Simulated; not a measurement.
Runs of the program on GaAs. Symmetry: Imm2, No. 44, orthorhombic system. Conventional cell: a = 4.956 Å, b = 5.263 Å, c = 2.970 Å, α = 90.00°, β = 90.00°, γ = 90.00°. Around As (site symmetry mm2) lie 4 Ga at 2.67 to 2.69 Å and 2 As at 2.97 Å. Ga (site symmetry mm2) has 4 As at 2.67 to 2.69 Å and 2 Ga at 2.97 Å as nearest neighbours. Measurements of this composition are mostly on another form, of space group No. 216.

```tsv
level	gap on the mesh (eV)	pressure (GPa)	relaxed volume (Å³/atom)
PBEsol+D3(BJ)	none	0.0	17.53
revPBE+D3(BJ)	none	0.0	(a)
PBEsol+D4	none	0.0	17.73
revPBE+D4	none	0.0	17.94
RPBE+D3(BJ)	none	0.0	(b)
```

Alike in all rows: task relaxation of cell and atoms; potentials or basis built-in PAW; no spin polarisation; cell relaxed; k mesh 10 × 10 × 10; cutoff (eV) 420; smearing fermi-dirac 0.05 eV.

Problem. Fill in the values left out.

Solution. (a) 18.00; (b) 15.33.

Caveats: the plane-wave basis is chosen anew once the cell has moved, so the energies of steps on either side of that aren't comparable; pairwise dispersion overbinds metals, which lowers pressure and volume; the PAW data sets come from PBE, with cores solved anew for the run's functional, which leaves a small shift of forces and pressure; the volume moved by over 15 % (some runs).

A k mesh can miss the band edges, and the runs leave out spin-orbit coupling on As, Ga.

A gap of «none» marks a metal or a gap under the smearing width.

Runs at the PBE level aren't shown here.

Wall times with 2 atoms in the input: revPBE+D4 cell relaxation, 57 s; PBEsol+D4 cell relaxation, 62 s; revPBE+D3(BJ) cell relaxation, 62 s; PBEsol+D3(BJ) cell relaxation, 71 s; RPBE+D3(BJ) cell relaxation, 1.8 min. They ran on 2 threads of Intel Xeon Platinum 8488C (Sapphire Rapids). Each time covers all that its run computed. The hosts were shared with other jobs. The program was a development build.
